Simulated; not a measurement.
The system is BaSi2.

```xyz
3
Lattice="4.0620 0.0000 0.0000 -2.0310 3.5178 0.0000 0.0000 0.0000 5.4091" Properties=species:S:1:pos:R:3 pbc="T T T"
Ba    0.0000    0.0000    0.0000
Si    0.0000    2.3452    2.3571
Si    2.0310    1.1726    3.0520
```

The cell is a database's computed one.

```yaml
Program: an electronic-structure code
Task: relaxation of cell and atoms
Functional: LDA
Potentials_or_basis: built-in PAW
Cutoff: "420 eV (not typed: the program's choice for these potentials)"
k_mesh: 8 × 8 × 5
Occupations: fermi-dirac, width 0.05 eV
Spin: no spin polarisation
```

At the start: volume 25.76 Å³/atom.

**Question.** How do energy, volume and symmetry change on relaxing?

**Answer.** It ends after 6 steps and the volume is 23.97 Å³/atom (-7.0 %); space group P-3m1 (No. 164, to 0.05 Å).

Step by step:
| step | energy change (eV) | largest force (eV/Å) | volume (Å³) |
| --- | --- | --- | --- |
| 1 | 0.0000 | 0.0894 | 77.29 |
| 2 | -0.0589 | 0.2562 | 71.80 |
| 3 | -0.0661 | 0.1089 | 72.44 |
| 4 | -0.0685 | 0.0309 | 72.14 |
| 5 | -0.0689 | 0.0038 | 71.92 |
| 6 | -0.0684 | 0.0036 | 71.92 |

Final structure:
```xyz
3
Lattice="4.0025 0.0000 0.0000 -2.0013 3.4663 0.0000 0.0000 0.0000 5.1839" Properties=species:S:1:pos:R:3 pbc="T T T"
Ba    0.0000    0.0000    0.0000
Si    0.0000    2.3109    2.2619
Si    2.0013    1.1554    2.9220
```

Caveat: the plane-wave basis is chosen anew once the cell has moved, so the energies of steps on either side of that aren't comparable; the PAW data sets come from PBE, with cores solved anew for the run's functional, which leaves a small shift of forces and pressure.

Timing: the LDA cell relaxation behind this (3 atoms in its input) took 3.7 s on 2 threads of AMD EPYC 9R14 (Zen 4), with a peak memory of 0.43 GiB. The command was `dft run input.yaml --threads 2 --pin off --max-ram 5632MiB --backend cpu --events-out ev --progress --plain --runs-dir out`. The host was shared, and the program was a development build.
